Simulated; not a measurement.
A plane-wave DFT run (scalar-relativistic PAW potentials unless the input names others): input and command.

```yaml
crystal:
  lattice:
    - [-1.8855, 1.8855, 3.0575]
    - [1.8855, -1.8855, 3.0575]
    - [1.8855, 1.8855, -3.0575]
  atoms:
    - { symbol: Tl, position: [-0.0163532298, -0.0163532298, 0.0] }
    - { symbol: F, position: [0.5, 0.5, 0.0] }
basis:
  ecutwfc: "40 Ry/bohr"
kpoints:
  mp_grid: { grid: [10, 10, 10] }
hamiltonian:
  xc: pbe
  dispersion: d3bj
scf:
  occupations: { method: gaussian, width: 0.05 }
  max_iter: 60
output:
  forces: true
  eigenvalues: true
  stress: true
```

```bash
dft run input.yaml --threads 1 --pin off --max-ram 1228MiB --backend cpu --events-out ev --progress --plain --runs-dir out
```

**Question.** Will this input run?

**Answer.** The program refuses it, because of a cutoff in the wrong unit (basis.ecutwfc: 420 → "40 Ry/bohr"). With the sound run's settings it is accepted.

Abridged log:
```
Error: YAML parse error: error: line 10 column 12: unknown unit factor `Ry/bohr`
  --> <input>:10:12
   |
 8 |     - { symbol: F, position: [0.5, 0.5, 0.0] }
 9 | basis:
10 |   ecutwfc: "40 Ry/bohr"
   |            ^ unknown unit factor `Ry/bohr`
11 | kpoints:
12 |   mp_grid: { grid: [10, 10, 10] }
   |
```